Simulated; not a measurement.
**Polymorphs of Sb₂Pt**

These are results of an electronic-structure code, DFT PBE, scalar-relativistic, plane waves, PAW, not measurements. All cells share a 420 eV cutoff and Γ-centred k meshes spaced at most 0.3 Å⁻¹ (0.19 for metals, 2π included).

These are static lattice energies at zero pressure. Larger cells and other orderings weren't all tried, so the list isn't exhaustive. The k mesh leaves about 4 meV/atom of noise in metals. Spin–orbit coupling is left out. No run is spin-polarised.

```
#                             started from         space group  atoms  V (Å³/atom)  ΔE (meV/atom)  gap on mesh (eV)
1                            database cell      Pa-3 (No. 205)     12         23.5              0              0.00
2                           marcasite type       Pnnm (No. 58)      6         24.4              7              0.00
3                            fluorite type     Fm-3m (No. 225)      3         24.4            192              0.00
4                    cadmium chloride type      R-3m (No. 166)      3         26.7            193              0.00
5  sites of a reported TiSi2 cell, changed  I4_1/amd (No. 141)      6         23.4            291              0.00
6                      Cu2Sb type, changed    P4/nmm (No. 129)      6         23.9            368              0.00
```

The lowest structure: Space group Pa-3 (No. 205), cubic, a = 6.553 Å. Sb has 3 Pt at 2.72 Å and 1 Sb at 2.84 Å; Pt has 6 Sb at 2.72 Å. Its energy against the elements is -0.47 eV/atom. Formation energies are uncorrected and refer to the lowest elemental structures computed at the same level.

Space group Pa-3 (No. 205). a = 6.553 Å, b = 6.553 Å, c = 6.553 Å, α = 90.00°, β = 90.00°, γ = 90.00°
```tsv
atom	site	symmetry	x	y	z
Sb	8c	.3.	0.3749	0.3749	0.3749
Pt	4a	.-3.	0.0000	0.0000	0.0000
```

The second: Space group Pnnm (No. 58), orthorhombic, a = 5.365 Å, b = 6.564 Å, c = 4.160 Å. Sb has 3 Pt at 2.69–2.72 Å and 1 Sb at 2.89 Å; around Pt lie 6 Sb at 2.69–2.72 Å.

Run times: 10 of the runs behind this needed 4.2 s to 5.8 min of wall time each (median 2.1 min), on 1 to 4 threads of various AMD EPYC, Arm Neoverse and Intel Xeon processors (where recorded). Some hosts were shared with other jobs. The program was a development build.
